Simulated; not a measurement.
**Computed properties of YbPb**

```
Yb Pb
1.0
     3.56486    0.00000    0.00000
     0.00000    3.56486    0.00000
     0.00000    0.00000    4.58198
Yb Pb
1 1
Direct
  0.50000 0.50000 0.50000
  0.00000 0.00000 0.00000
```

Atoms are numbered in the order listed.

Structure from Materials Project entry mp-2673 (possibly hypothetical), not relaxed further.

Semilocal functionals without a Hubbard term describe localised f shells poorly; where the shell is localised, the real material differs.

No spin–orbit coupling, which matters for the heavy atoms here.

Levels of theory: DFT, LDA, all-electron LAPW, scalar-relativistic; DFT, LDA, PAW with the program's default frozen-core files, scalar-relativistic.

For LAPW: a Γ-centred 12×12×9 k mesh, Fermi–Dirac smearing of 0.03 eV, basis error target 0.5 meV/atom, no spin polarisation. PAW takes a cutoff of 420 eV at this cell (files made with PBE, cores remade for this functional). The runs share mesh, smearing and spin set-up. Values come from LAPW unless marked.

| Quantity | Value |
| --- | --- |
| Löwdin charges (with 0.03 e of the cell spilling out of the atomic basis, so their sizes and signs hang on that basis) | Yb1 0.02, Pb2 0.00 e |
| Band gap | none: bands cross the Fermi level, a metal |
| Pressure at this cell | -4.35 GPa |
| Volume per atom | 29.11 Å³ |

**Question.** Predict this quantity. Bader charges (from the PAW run).

**Answer.** Yb1 +1.04, Pb2 -1.04 e.

**Question.** Density of states at the Fermi level (0.2 eV bin): what does the calculation give?

**Answer.** 1.54 states/eV per cell.

**Question.** Give the computed value. Stress xx, yy, zz (compression positive).

**Answer.** -4.12, -4.12, -4.79 GPa.

Of two timed runs behind this (inputs of 2 atoms), the shorter took 28 s of wall time and the longer 2.1 min, on one thread (processor not recorded). The program was a development build.
